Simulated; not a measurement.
# Calculated ⁵¹V NMR of the central transition for VPO5

Cell: a computed structure from the Materials Project (it need not be an observed phase), taken as it stands.

Space group C2/c (No. 15); a = 7.0508, b = 7.6399, c = 7.0653 Å, β = 117.25°.

```csv
site,Wyckoff,site symmetry,x,y,z
V,4a,-1,0.0000,0.0000,0.5000
P,4e,2,0.5000,0.1429,0.2500
O5,8f,1,0.5295,0.2596,0.0850
O7,8f,1,0.3057,0.9764,0.6337
O13,4e,2,0.5000,0.4419,0.7500
```

One atom of each set is listed; the run and its k-mesh use a cell of 14 atoms with edges of 5.20, 5.20, 7.07 Å.

The numbers come from a DFT calculation (r2SCAN, plane waves and PAW, scalar-relativistic, 500 eV cutoff, Γ-centred 4×4×4 k-points, Fermi–Dirac smearing 0.02 eV).

⁵¹V has I = 7/2 and Q = -52.00 mb (Pyykkö 2018); at 18.8 T its Larmor frequency is ν₀ = 210.8 MHz. Only the quadrupole interaction is simulated: positions count from each site's isotropic chemical shift, and J coupling is left out, as are shift anisotropy and dipolar coupling, which fast spinning averages.

Problem. What does the ⁵¹V spectrum (fast magic-angle spinning) show for each site?

Solution. 

| site | first shell | C_Q (MHz) | η | P_Q (MHz) | δ_QIS (ppm) | breadth (kHz) |
| --- | --- | --- | --- | --- | --- | --- |
| V | 6 O at 1.82–1.92 Å | 10.4 | 0.27 | 10.5 | -6.37 | 3.07 |

δ_QIS = −(ν_Q²/30ν₀²)[I(I+1) − 3/4](1 + η²/3) × 10⁶ ppm with ν_Q = 3|C_Q|/[2I(2I−1)]; it falls as 1/B₀² in ppm, and the breadth as 1/B₀ in kHz.

At this cell the r2SCAN pressure is -8 GPa, so with r2SCAN the cell would shrink if it were relaxed. The entry's cell may itself be off. The largest force is 0.4 eV/Å, so the atoms aren't at the calculated equilibrium and relaxing them would move these values.

The run behind this (14 atoms in its input) took 45 s (wall time) on one thread of Arm Neoverse V2. Launch command: `dft run input.yaml --threads 1 --pin off --max-ram 2560MiB --backend cpu --events-out ev --progress --plain --runs-dir out`. The host was shared, so the time is rough. The program was a development build.
